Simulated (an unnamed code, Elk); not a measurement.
# Do two all-electron codes agree on Tc?

```
Tc
1.0
     2.73658    0.00000    0.00000
    -1.36829    2.36995    0.00000
     0.00000    0.00000    4.39490
Tc
2
Direct
  0.33333 0.66667 0.25000
  0.66667 0.33333 0.75000
```

Atom numbers follow the list: Tc1, Tc2.

The cell is the one relaxed in the Materials Project (mp-113), not relaxed further here; entries there can be hypothetical.

Methods: DFT, PBE, all-electron LAPW, scalar-relativistic (unnamed code); DFT, PBE, all-electron APW+lo, Dirac cores, scalar-relativistic bands (Elk 11.2.3 with local patches).

For LAPW: a Γ-centred 14×14×8 k mesh, Fermi–Dirac smearing of 0.08 eV, basis error target 1 meV/atom, no spin polarisation. Elk uses a Γ-centred 12×12×7 k mesh, Fermi–Dirac smearing of 0.0544 eV, R·Kmax = 8 on the mean sphere radius, lmax = 10.

Levels are in eV from the Fermi level of each run, named by the unnamed code's filling and matched by band index.

Problem. Give the gap or its absence and band levels at some symmetry points as each program finds them.

Solution. Gap: none: bands cross the Fermi level, a metal.
| quantity | unnamed code | Elk | difference |
| --- | --- | --- | --- |
| third level below zero at A (0.000, 0.000, 0.500) | -1.673 | -1.712 | -0.039 |
| lowest empty level at A (0.000, 0.000, 0.500) | 1.889 | 1.855 | -0.034 |
| third level below zero at K (0.333, 0.333, 0.000) | -1.881 | -1.923 | -0.042 |
| highest filled level at K (0.333, 0.333, 0.000) | -0.036 | -0.068 | -0.032 |
| lowest empty level at K (0.333, 0.333, 0.000) | 2.327 | 2.304 | -0.023 |
| third empty level at K (0.333, 0.333, 0.000) | 2.724 | 2.695 | -0.029 |
| third level below zero at M (0.500, 0.000, 0.000) | -1.141 | -1.176 | -0.035 |
| highest filled level at M (0.500, 0.000, 0.000) | -0.495 | -0.536 | -0.041 |
| lowest empty level at M (0.500, 0.000, 0.000) | 2.972 | 2.949 | -0.023 |
| third empty level at M (0.500, 0.000, 0.000) | 3.400 | 3.375 | -0.025 |

Problem. How closely do the listed levels (all under 8 eV) agree, and where least?

Solution. On average within 33 meV; the largest difference is 42 meV, for the third level below zero at K (0.333, 0.333, 0.000). Mesh, smearing or basis can differ between the runs, so the differences give a measure of numerical error and don't rank the programs.

Wall time with 2 atoms in the input: unnamed code, 46 s, on one thread (processor not recorded). The unnamed code was a development build.
